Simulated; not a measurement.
The system is Na2PdC2.

```
Pd Na C
1.0
     4.51210    0.00000    0.00000
    -2.25605    3.90759    0.00000
     0.00000    0.00000    5.28300
Pd Na C
1 2 2
Direct
  0.00000 0.00000 0.00000
  0.66667 0.33333 0.27990
  0.33333 0.66667 0.72010
  0.00000 0.00000 0.37992
  0.00000 0.00000 0.62008
```

The cell comes from a database or a generator and needn't be the stable form of this composition.

* Program: an electronic-structure code
* Task: single point
* Functional: PBE
* Potentials or basis: built-in PAW
* Cutoff: 420 eV (not typed: the program's choice for these potentials)
* k mesh: 7 × 7 × 5
* Occupations: fermi-dirac, width 0.05 eV
* Spin: no spin polarisation

On this cell: pressure -0.4 GPa; largest force 0.061 eV/Å; band gap on the k mesh 1.48 eV, indirect (least direct gap 1.56 eV).

The same run follows on a disturbed copy (atoms moved at random, drawn with an rms of 0.05 Å):

```
Pd Na C
1.0
     4.51210    0.00000    0.00000
    -2.25605    3.90759    0.00000
     0.00000    0.00000    5.28300
Pd Na C
1 2 2
Direct
  0.99940 0.98840 0.01034
  0.66691 0.33955 0.28647
  0.34025 0.66356 0.72388
  0.00683 0.00243 0.37105
  0.99576 0.99656 0.61624
```

**Question.** What does the disturbed cell give?

**Answer.** The energy moves by +22.7 meV/atom; pressure -0.9 GPa; largest force 2.830 eV/Å; band gap on the k mesh 1.40 eV, indirect (least direct gap 1.48 eV).

Forces in eV/Å, atoms in the order of the input:
```
Pd  -0.085  0.289 -1.769
Na   0.088 -0.087  0.019
Na  -0.083 -0.019  0.010
C   -0.131 -0.165  2.822
C    0.211 -0.017 -1.081
```

Stress tensor (GPa, compression positive):
```
 0.11  0.24  0.03
 0.24  0.18  0.12
 0.03  0.12 -2.85
```

Caveats: odd divisions of the mesh miss points on the zone boundary, where band edges often lie, so the gap on the mesh can be too wide.

A k mesh can miss the band edges.

Of two timed runs behind this (PBE single point; inputs of 5 atoms), the shorter took 3.5 s of wall time and the longer 23 s, on 2 threads of Arm Neoverse N1. Launch command: `dft run input.yaml --threads 2 --pin off --max-ram 5120MiB --backend cpu --events-out ev --progress --plain --runs-dir out`. The hosts were shared, and the program was a development build.
